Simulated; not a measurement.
An input for the program (SnAs):

File input.yaml:

```yaml
crystal:
  lattice: { a: 5.681, b: 5.681, c: 5.681, alpha: 90.0, beta: 90.0, gamma: 90.0 }
  space_group: 225
  setting: { hermann_mauguin: Fm-3m }
  reduce_to_primitive: true
  atoms:
    - { symbol: Sn, position: [0.0, 0.0, 0.0] }
    - { symbol: As, position: [0.5, 0.0, 0.0] }
kpoints:
  mp_grid: { grid: [8, 8, 8] }
scf:
  occupations: { method: methfessel_paxton, width: 0.05 }
  lower_state_search: full
hamiltonian:
  xc: pbesol
  pseudopotentials: { kind: all_electron, datasets: crystal }
output: {}
dielectric: {}
```

Potentials or basis: all-electron PAW datasets made for the crystal.

Run with:

```bash
$ dft run input.yaml --threads 1 --pin off --max-ram 2560MiB --backend cpu --events-out ev --progress --plain --runs-dir out
```

Q: How does this run end?

A: The run stopped without a result. It printed:

Output:

```text
Error: inconsistent input (total_charge, dielectric): the neutral cell has an odd electron count (19.000), which no filling of whole bands holds here — the response to a homogeneous field is an insulator's; give the cell's own charge, if that leaves an even count, or remove dielectric
```

The run behind this (2 atoms in its input) lasted 0.45 s of wall time on one thread of Arm Neoverse V1, with a peak memory of 0.15 GiB. The host was shared, so the time is rough. The program was a development build.
